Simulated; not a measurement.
Input and command of a calculation (plane waves; scalar-relativistic PAW potentials unless the input names others):

```yaml
crystal:
  lattice:
    - [3.77354, 0.0, 0.0]
    - [0.0, 3.77354, 0.0]
    - [0.0, 0.0, 5.52226]
  atoms:
    - { symbol: Fe, position: [0.0, 0.0, 0.0] }
    - { symbol: Fe, position: [0.5, 0.5, 0.0] }
    - { symbol: Se, position: [0.0, 0.5, 0.2404928487] }
    - { symbol: Se, position: [0.5, 0.0, 0.7595071513] }
basis:
  ecutwfc: 420
kpoints:
  mp_grid: { grid: [12, 12, 8] }
hamiltonian:
  xc: pbe
  Dispersion: d3bj
scf:
  occupations: { method: gaussian, width: 0.1 }
  max_iter: 75
output:
  forces: true
  eigenvalues: true
  stress: true
```

```bash
dft run input.yaml --threads 1 --pin off --max-ram 2560MiB --backend cpu --events-out ev --progress --plain --runs-dir out
```

Task: Will this input run?

Result: The program refuses it, because of a misspelt key (the key hamiltonian.dispersion typed as Dispersion). With the key spelt rightly it is accepted.

Abridged log:
```
Error: YAML parse error: error: line 17 column 3: unknown field `Dispersion`, expected one of xc, dispersion, noncollinear_xc, pseudopotentials, hubbard, deformation_potential_offset, integrals
  --> <input>:17:3
   |
15 | hamiltonian:
16 |   xc: pbe
17 |   Dispersion: d3bj
   |   ^ unknown field `Dispersion`, expected one of xc, dispersion, noncollinear_xc, pseudopotentials, hubbard, deformation_potential_offset, integrals
18 | scf:
19 |   occupations: { method: gaussian, width: 0.1 }
   |
```